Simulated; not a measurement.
Crystal: SiO2.

```
Si O
1.0
    -2.47729    2.47729    3.65567
     2.47729   -2.47729    3.65567
     2.47729    2.47729   -3.65567
Si O
2 4
Direct
  0.75000 0.25000 0.50000
  0.00000 0.00000 0.00000
  0.87500 0.02821 0.65321
  0.77821 0.12500 0.15321
  0.97179 0.62500 0.84679
  0.37500 0.22179 0.34679
```

The cell comes from a database or a generator and needn't be the stable form of this composition.

```yaml
Program: an electronic-structure code
Task: relaxation of cell and atoms
Functional: revPBE
Potentials_or_basis: built-in PAW
Cutoff: "420 eV (not typed: the program's choice for these potentials)"
k_mesh: 8 × 8 × 8
Occupations: fermi-dirac, width 0.05 eV
Spin: no spin polarisation
```

At the start: volume 14.96 Å³/atom.

Task: Where does the relaxation end?

Result: It ends after 10 steps and the volume is 15.91 Å³/atom (+6.4 %); space group I-42d (No. 122, to 0.05 Å).

Step by step:
| step | energy change (eV) | largest force (eV/Å) | volume (Å³) |
| --- | --- | --- | --- |
| 1 | 0.0000 | 0.3788 | 89.74 |
| 2 | -0.0461 | 0.1827 | 91.60 |
| 3 | -0.0599 | 0.0096 | 93.67 |
| 4 | -0.0596 | 0.0174 | 93.81 |
| 5 | -0.0590 | 0.0057 | 94.17 |
| 6 | -0.0588 | 0.0024 | 94.26 |
| 7 | -0.0762 | 0.0024 | 94.26 |
| 8 | -0.0749 | 0.0016 | 95.13 |
| 9 | -0.0741 | 0.0005 | 95.44 |
| 10 | -0.0774 | 0.0006 | 95.44 |

Final structure:
```
Si O
1.0
    -2.53708    2.53708    3.70678
     2.53708   -2.53708    3.70678
     2.53708    2.53708   -3.70678
Si O
2 4
Direct
  0.75000 0.25000 0.50000
  0.00000 0.00000 0.00000
  0.87500 0.03797 0.66297
  0.78797 0.12500 0.16297
  0.96203 0.62500 0.83703
  0.37500 0.21203 0.33703
```

Caveat: the plane-wave basis is chosen anew once the cell has moved, so the energies of steps on either side of that aren't comparable; the pressure holds a Pulay correction of +0.4 GPa for the finite cutoff; the PAW data sets come from PBE, with cores solved anew for the run's functional, which leaves a small shift of forces and pressure.

Cost: a run of the revPBE cell relaxation behind this (6 atoms in its input) took 70 s of wall time on 2 threads of Arm Neoverse V1, with a peak memory of 0.4 GiB. The command was `dft run input.yaml --threads 2 --pin off --max-ram 5632MiB --backend cpu --events-out ev --progress --plain --runs-dir out`. The host was shared, and the program was a development build.
